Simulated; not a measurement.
# LaIrGe3

Method: PBE, scalar-relativistic; no spin polarisation; PAW, 420 eV, 10×10×10 k-mesh, Gaussian smearing of 0.05 eV. The datasets are the program's generated set soft_2.

```xyz
5
Lattice="-2.2377 2.2377 5.0845 2.2377 -2.2377 5.0845 2.2377 2.2377 -5.0845" Properties=species:S:1:pos:R:3 pbc="T T T"
Ge    2.2377    0.0000    3.4830
Ge    0.0000    2.2377    3.4830
Ge    0.0000    0.0000    0.0051
Ir    0.0000    0.0000    2.4259
La    0.0000    0.0000    5.8873
```

The chain of runs began from a structure of the Materials Project database, expanded in volume; all values here are this work's own. Such entries can be computed or ordered models and not known phases.

Cell and atoms are those of this level's equilibrium.

Path: Γ–X–P–N–Γ–M–S | S0–Γ | X–R | G–M, with Γ = (0.000, 0.000, 0.000), X = (0.000, 0.000, 0.500), P = (0.250, 0.250, 0.250), N = (0.000, 0.500, 0.000), M = (0.500, 0.500, -0.500), S = (0.298, 0.702, -0.298), S0 = (-0.298, 0.298, 0.298), R = (-0.097, 0.097, 0.500), G = (0.500, 0.500, -0.097) in reciprocal vectors of the calculation's cell.

Levels between -5 and 3 eV from the Fermi level at the path's named points:
```tsv
point	below E_F (eV)	above E_F (eV)
Γ	-4.82 -4.82 -3.98 -3.16 -2.73 -2.62 -1.45 -1.45 -0.07 -0.07	1.20 1.25 1.78 1.80 1.80 1.93 1.95 2.34 2.34 2.69
X	-4.79 -3.29 -2.98 -2.96 -2.83 -2.71 -1.81 -1.65	1.57 1.58 1.73 1.81 1.84 1.84 1.90 2.48
P	-4.45 -3.29 -3.02 -3.02 -2.67 -2.21 -2.21 -1.71	1.19 1.65 1.65 1.82 1.82 1.84 1.94 2.22
N	-4.69 -4.09 -3.97 -3.79 -3.07 -2.57 -2.00 -1.26 -0.56	0.20 1.21 1.73 1.75 1.78 1.90 1.91 2.05 2.12 2.21 2.48
M	-4.39 -4.38 -4.38 -2.69 -2.42 -2.42 -2.18 -0.31	0.81 0.81 0.95 1.29 1.74 1.76 1.88 1.88 2.04 2.04 2.05 2.50 2.70
S and S0	-4.66 -3.99 -3.95 -3.71 -3.23 -2.36 -2.16 -1.45 -0.28	0.72 1.41 1.69 1.71 1.80 1.88 1.91 1.97 1.99 2.69 2.75
R and G	-4.78 -3.59 -3.46 -2.98 -2.64 -2.25 -1.84 -1.34	1.42 1.60 1.69 1.79 1.82 1.84 1.92 2.29 2.96
```

Question: By these bands, is it a metal or an insulator, and if it has a gap, where are the band edges on this path?

Answer: A metal: bands cross the Fermi level.

For elements this heavy, spin–orbit coupling would shift levels and gaps; it isn't included here.

Cost: the PBE single point behind this (5 atoms in its input) took 90 s of wall time on 4 threads of Arm Neoverse V1, with a peak memory of 1.2 GiB. Launch command: `dft run input.yaml --threads 4 --pin off --max-ram 7168MiB --backend cpu --events-out ev --progress --plain --runs-dir out`. The host was shared, and the program was a development build.
